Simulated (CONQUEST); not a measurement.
Li2O under changes of volume

One of the cells (8.399 Å³/atom); the others are scaled copies at fixed shape and fractional positions:

```
CELL_PARAMETERS angstrom
3.29067 0.00000 0.00000
0.00000 3.29067 0.00000
0.00000 0.00000 4.65371
ATOMIC_POSITIONS crystal
O 0.00000 0.00000 0.00000
O 0.50000 0.50000 0.50000
Li 0.00000 0.50000 0.75000
Li 0.50000 0.00000 0.25000
Li 0.00000 0.50000 0.25000
Li 0.50000 0.00000 0.75000
```

The cell comes from a database or a generator and needn't be the stable form of this composition.

```yaml
Program: CONQUEST 1.3
Functional: PBE
Potentials_or_basis: PseudoDojo NC PBE, SZP, grid of 36 × 36 × 60 points
k_mesh: 8 × 8 × 6
Occupations: fermi-dirac, width 0.05 eV
Spin: no spin polarisation
```

```tsv
volume (Å³/atom)	energy over the lowest point (meV/atom)	pressure (GPa)	gap on the mesh (eV)
7.895	12.68	6.9	5.66
8.063	6.62	4.7	5.48
8.231	2.64	2.9	5.31
8.399	?	?	?
8.567	0.00	-0.3	4.99
8.735	1.08	-1.7	4.84
8.903	3.66	-3.2	4.70
```

Task: What does the run at 8.399 Å³/atom give?

Result: Energy over the lowest point 0.46 meV/atom; pressure 1.3 GPa; gap on the mesh 5.15 eV.

Worked out: A Birch-Murnaghan fit of order 3 (a polynomial in V^(-2/3)) to the other rows has its minimum at 8.53 Å³/atom with B0 = V·E''(V) = 77 GPa and B' = 3.2. It gives 0.45 meV/atom at 8.399 Å³/atom, against the run's 0.46, and -dE/dV = 1.2 GPa, against 1.3. A straight line through the other rows of the gap, of slope -7.99 eV per unit of ln V, gives 5.16 eV, against the run's 5.15.

Energies are extrapolated to zero smearing.

Caveats: the atomic basis is small; the basis of atomic orbitals isn't converged, which shifts pressures, moduli and gaps; the run breaks the cell's symmetry a little.

A mesh can miss the band edges.

Run times: 7 timed runs behind this (PBE equation of state) took 3 to 3.8 min of wall time each (median 3.5 min), on one thread of Intel Xeon Platinum 8259CL (Skylake/Cascade Lake). Launch command: `OMP_NUM_THREADS=1 Conquest`. The hosts were shared with other jobs, which can slow a run.
